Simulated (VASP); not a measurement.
Crystal: SnAu (Yuanjiangite).

```
Au Sn
1.0
     4.31400    0.00000    0.00000
    -2.15700    3.73603    0.00000
     0.00000    0.00000    5.51200
Au Sn
2 2
Direct
  0.00000 0.00000 0.50000
  0.00000 0.00000 0.00000
  0.66667 0.33333 0.75000
  0.33333 0.66667 0.25000
```

- Program: VASP 6.6.1
- Task: single point
- Functional: PBEsol
- Potentials or basis: VASP PAW PBE potentials, release 64 (Au, Sn_d)
- Cutoff: 520 eV
- k mesh: 7 × 7 × 5
- Occupations: fermi-dirac, width 0.05 eV
- Spin: no spin polarisation

On this cell: pressure 1.4 GPa; largest force under 0.003 eV/Å; band gap on the k mesh none (metal or under the smearing width).

The same run follows on a disturbed copy (atoms moved at random, drawn with an rms of 0.05 Å):

```xyz
4
Lattice="4.3140 0.0000 0.0000 -2.1570 3.7360 0.0000 0.0000 0.0000 5.5120" Properties=species:S:1:pos:R:3 pbc="T T T"
Au   -0.0114    0.0157    2.7666
Au    0.0217    0.0098   -0.0384
Sn    2.1198    1.2082    4.1282
Sn   -0.0060    2.4964    1.4096
```

Problem. What changes?

Solution. The energy (extrapolated to zero smearing) moves by +7.5 meV/atom; pressure 1.6 GPa; largest force 0.640 eV/Å; band gap on the k mesh none (metal or under the smearing width).

Forces on the atoms (eV/Å):
```
Au  -0.115 -0.155 -0.459
Au  -0.195 -0.153  0.590
Sn   0.273  0.284  0.039
Sn   0.037  0.024 -0.169
```

Stress tensor (GPa, compression positive):
```
 1.80  0.41 -0.03
 0.41  0.85 -0.04
-0.03 -0.04  2.27
```

Caveats: the PAW data sets were made with another functional, which shifts forces and pressure a little.

Cost: of two timed runs behind this (PBEsol single point; inputs of 4 atoms), the shorter took 23 s of wall time and the longer 1.8 min, on one MPI rank of Intel Xeon 6975P-C (Granite Rapids). Launch command: `mpirun -np 1 vasp_std > vasp.out`. The hosts were shared with other jobs.
